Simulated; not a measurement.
Input of a run:

input.yaml

```yaml
crystal:
  lattice:
    - [0.0, 3.04, 3.04]
    - [3.04, 0.0, 3.04]
    - [3.04, 3.04, 0.0]
  atoms:
    - { symbol: Te, position: [0.0, 0.0, 0.0] }
    - { symbol: "Y", position: [0.5, 0.5, 0.5] }
kpoints:
  mp_grid: { grid: [8, 8, 8] }
scf:
  occupations: { method: gaussian, width: 0.02 }
hamiltonian:
  xc: rpbe
  pseudopotentials: { kind: all_electron, lapw: { basis_error: 0.001 } }
output:
  forces: true
  stress: true
  eigenvalues: true
```

Potentials or basis: all-electron LAPW, scalar-relativistic.

The run is started by

```sh
$ dft run input.yaml --threads 1 --pin off --max-ram 3072MiB --backend cpu --events-out ev --progress --plain --runs-dir out
```

(1) What does it give for the pressure?

(2) What does it give for the band gap on the k mesh?

Results:

(1) 4.8 GPa.

(2) none (metal or under the smearing width).

Time and hardware: the RPBE single point behind this (2 atoms in its input) took 8.1 s (wall time) on one thread of Arm Neoverse V1, with a peak memory of 0.3 GiB. The host was shared, so the time is rough. The program was a development build.
